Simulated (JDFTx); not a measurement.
TlCl under changes of volume

One of the cells (28.179 Å³/atom); the others are scaled copies at fixed shape and fractional positions:

```
CELL_PARAMETERS angstrom
3.83400 0.00000 0.00000
0.00000 3.83400 0.00000
0.00000 0.00000 3.83400
ATOMIC_POSITIONS crystal
Tl 0.00000 0.00000 0.00000
Cl 0.50000 0.50000 0.50000
```

| Property | Result |
| --- | --- |
| Program | JDFTx 1.7.0 (patched build) |
| Functional | PBEsol |
| Potentials or basis | PseudoDojo-SR-PBEsol-0.4.1-standard with smoothed tails |
| Cutoff | 844 eV |
| Density cutoff | 6748 eV |
| k mesh | 7 × 7 × 7 |
| Occupations | fermi-dirac, width 0.05 eV |
| Spin | no spin polarisation |

```csv
volume (Å³/atom),energy over the lowest point (meV/atom),pressure (GPa),gap on the mesh (eV)
26.488,0.00,0.3,2.34
27.052,0.06,-0.3,2.37
27.615,?,?,?
28.179,6.19,-1.4,2.42
28.743,11.77,-1.8,2.45
29.306,18.76,-2.2,2.47
29.870,26.97,-2.5,2.49
```

Task: What does the run at 27.615 Å³/atom give?

Result: Energy over the lowest point 2.21 meV/atom; pressure -0.9 GPa; gap on the mesh 2.40 eV.

Worked out: A Birch-Murnaghan fit of order 3 (a polynomial in V^(-2/3)) to the other rows has its minimum at 26.75 Å³/atom with B0 = V·E''(V) = 30 GPa and B' = 5.3. It gives 2.21 meV/atom at 27.615 Å³/atom, against the run's 2.21, and -dE/dV = -0.9 GPa, against -0.9. A straight line through the other rows of the gap, of slope 1.26 eV per unit of ln V (its deformation potential), gives 2.39 eV, against the run's 2.40.

Energies are extrapolated to zero smearing.

Caveats: spin-orbit coupling is left out, which as a rule narrows the gap of such compounds by several tenths of an eV; an odd mesh through Γ misses points on the zone boundary, where band edges often lie.

Time and hardware: 7 timed runs behind this (PBEsol equation of state; inputs of 2 atoms) took 25 to 47 s of wall time each (median 32 s), on one thread of Intel Xeon 6975P-C (Granite Rapids). Launch command: `jdftx -c 1 -i TlCl.in -o TlCl.out`. The hosts were shared with other jobs.
